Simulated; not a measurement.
**YN under changes of volume**

One of the cells (14.500 Å³/atom); the others are scaled copies at fixed shape and fractional positions:

```xyz
2
Lattice="0.0000 2.4385 2.4385 2.4385 0.0000 2.4385 2.4385 2.4385 0.0000" Properties=species:S:1:pos:R:3 pbc="T T T"
Y     0.0000    0.0000    0.0000
N     2.4385    2.4385    2.4385
```

- Program: an electronic-structure code
- Functional: LDA
- Potentials or basis: all-electron LAPW, scalar-relativistic
- Cutoff: 245 eV (chosen from the basis error)
- Basis error allowed: 0.001 eV/atom
- k mesh: 9 × 9 × 9
- Occupations: fermi-dirac, width 0.05 eV
- Spin: no spin polarisation

```tsv
volume (Å³/atom)	energy over the lowest point (meV/atom)	pressure (GPa)
13.630	5.62	5.2
13.920	0.00	1.1
14.210	1.43	-2.6
14.500	9.18	-5.9
14.790	22.63	-8.9
15.080	?	?
15.370	64.32	-14.0
```

Problem. What does the run at 15.080 Å³/atom give?

Solution. Energy over the lowest point 41.18 meV/atom; pressure -11.6 GPa.

Worked out: A Birch-Murnaghan fit of order 3 (a polynomial in V^(-2/3)) to the other rows has its minimum at 14.00 Å³/atom with B0 = V·E''(V) = 182 GPa and B' = 4.2. It gives 41.18 meV/atom at 15.080 Å³/atom, against the run's 41.18, and -dE/dV = -11.6 GPa, against -11.6.

Energies are extrapolated to zero smearing.

Run times: 7 timed runs behind this (LDA single point; inputs of 2 atoms) took 7 to 8.1 s of wall time each (median 7.4 s), on one thread of AMD EPYC 7R43 (Zen 3). Launch command: `dft run input.yaml --threads 1 --pin off --max-ram 3072MiB --backend cpu --events-out ev --progress --plain --runs-dir out`. The hosts were shared, so the times are rough. The program was a development build.
